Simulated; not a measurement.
Runs of the program on RbAu. It takes space group Pm-3m (No. 221, cubic). The conventional cell has a = 4.098 Å, b = 4.098 Å, c = 4.098 Å, α = 90.00°, β = 90.00°, γ = 90.00°. Au (site symmetry m-3m) is surrounded by 8 Rb at 3.55 Å. Rb (site symmetry m-3m) is surrounded by 8 Au at 3.55 Å.

```csv
task,level,potentials or basis,k mesh,cutoff (eV),smearing,basis error allowed,gap on the mesh (eV),pressure (GPa),V0 of scaled cells (Å³/atom),B0 (GPa)
band structure,LDA,"all-electron LAPW, scalar-relativistic",7 × 7 × 7,131,fermi-dirac 0.05 eV,0.001 eV/atom,-,-2.3,-,-
dielectric tensor,PBE,all-electron PAW datasets made for the crystal,7 × 7 × 7,270,fixed,-,1.10,-,-,-
equation of state,PBEsol,"all-electron LAPW, scalar-relativistic",7 × 7 × 7,-,fermi-dirac 0.05 eV,0.001 eV/atom,-,-,32.52,16
band structure,PBE,"all-electron LAPW, scalar-relativistic",7 × 7 × 7,131,fermi-dirac 0.05 eV,0.001 eV/atom,-,1.0,-,-
band structure,r2SCAN,"all-electron LAPW, scalar-relativistic",7 × 7 × 7,131,fermi-dirac 0.05 eV,0.001 eV/atom,-,0.0,-,-
equation of state,r2SCAN,"all-electron LAPW, scalar-relativistic",7 × 7 × 7,-,fermi-dirac 0.05 eV,0.001 eV/atom,-,-,(c),16
single point,PBE,"all-electron LAPW, scalar-relativistic",4 × 4 × 4,131,fermi-dirac 0.03 eV,0.001 eV/atom,(b),1.2,-,-
band structure,PBEsol,"all-electron LAPW, scalar-relativistic",7 × 7 × 7,131,fermi-dirac 0.05 eV,0.001 eV/atom,-,(a),-,-
phonons,PBE,"all-electron LAPW, scalar-relativistic",7 × 7 × 7,141,fermi-dirac 0.05 eV,0.001 eV/atom,1.10,-,-,-
```

Alike in all rows: no spin polarisation; cell as given.

Question: Estimate the missing entries.

Answer: (a) -0.8; (b) 0.22; (c) 34.36.

Caveats: spin-orbit coupling is left out, which moves the levels of the heavy elements (some runs); an odd mesh through Γ misses points on the zone boundary, where band edges often lie (some runs).

A k mesh can miss the band edges, and the runs leave out spin-orbit coupling on Au, Rb.

The runs don't all hold the same shells in valence.

Cost: 9 timed runs behind this took 3.6 to 76 s of wall time each (median 20 s), on one thread of Intel Xeon at 2.7 GHz. Among them: PBE single point, 3.6 s; PBEsol band structure, 14 s; LDA band structure, 17 s; r2SCAN band structure, 20 s; PBEsol equation of state, 59 s; r2SCAN equation of state, 76 s. This isn't a like-for-like benchmark. The hosts were shared, and the program was a development build.
